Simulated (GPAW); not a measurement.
Set up this calculation in GPAW 26.7.0, as an ASE script.

```
Task                : equation of state
Functional          : PBE
Potentials or basis : JTH PAW 2.0, PBE
Cutoff              : 600 eV
Basis               : pw
k mesh              : 6 × 6 × 6
Occupations         : fermi-dirac, width 0.05 eV
Spin                : no spin polarisation
Maxiter             : 150
Eos scales          : [0.94, 0.96, 0.98, 1.0, 1.02, 1.04, 1.06]
Data set            : Cd jth, Te jth
```

The structure of CdTe lies in CdTe.cif:

```cif
data_CdTe
_cell_length_a 4.53255447
_cell_length_b 4.53255447
_cell_length_c 4.53255447
_cell_angle_alpha 60.00000000
_cell_angle_beta 60.00000000
_cell_angle_gamma 60.00000000
_space_group_name_H-M_alt 'P1'
_space_group_name_Hall 'P 1'
_space_group_IT_number 1
loop_
_space_group_symop_operation_xyz
'x,y,z'
loop_
_atom_site_label
_atom_site_type_symbol
_atom_site_symmetry_multiplicity
_atom_site_Wyckoff_symbol
_atom_site_fract_x
_atom_site_fract_y
_atom_site_fract_z
_atom_site_occupancy
Te1 Te 1 a 0.7500000000 0.7500000000 0.7500000000 1
Cd1 Cd 1 a 0.0000000000 0.0000000000 0.0000000000 1
```

One way to write it, as run:

run.py

```python
from ase.eos import EquationOfState
from ase.io import Trajectory, read
from ase.units import GPa
from gpaw import GPAW, PW, setup_paths

setup_paths.insert(0, '.')

atoms = read('CdTe.cif')

traj = Trajectory('eos.traj', 'w')
volumes, energies = [], []
for x in [0.94, 0.96, 0.98, 1.0, 1.02, 1.04, 1.06]:
    a = atoms.copy()
    a.set_cell(atoms.cell * x**(1 / 3), scale_atoms=True)
    calc = GPAW(mode=PW(600),
                xc='PBE',
                kpts={'size': (6, 6, 6), 'gamma': True},
                occupations={'name': 'fermi-dirac', 'width': 0.05},
                setups={'Cd': 'jth', 'Te': 'jth'},
                nbands=-9,
                convergence={'density': 1e-05, 'energy': 1e-05},
                maxiter=150,
                txt=f'eos-{x:.2f}.txt')
    a.calc = calc
    energies.append(a.get_potential_energy(force_consistent=True))
    volumes.append(a.get_volume())
    p = -a.get_stress()[:3].mean() / GPa
    calc.write(f'eos-{x:.2f}.gpw')
    traj.write(a)
    print(f'{x:.2f} {volumes[-1]:10.4f} A^3 {energies[-1]:14.6f} eV {p:9.3f} GPa', flush=True)

v0, e0, B = EquationOfState(volumes, energies, eos='birchmurnaghan').fit()
print(f'V0 = {v0:.4f} A^3, E0 = {e0:.6f} eV, B0 = {B / GPa:.2f} GPa')
```

Potentials or basis: JTH PAW 2.0, PBE, pw.

Launch:

```bash
$ OMP_NUM_THREADS=1 python run.py
```

It gave:

| Item | Value |
| --- | --- |
| Equilibrium volume | 36.28 Å³/atom (rough: see the caveat) |
| Bulk modulus | 36 GPa (rough) |

Caveat: the minimum lies near or beyond the end of the volumes run; the program truncates these outside data sets.

It took 3.1 min on 1 thread of Intel(R) Xeon(R) Platinum 8375C CPU @ 2.90GHz (Ice Lake), with other jobs on the host, peak memory 0.26 GiB.
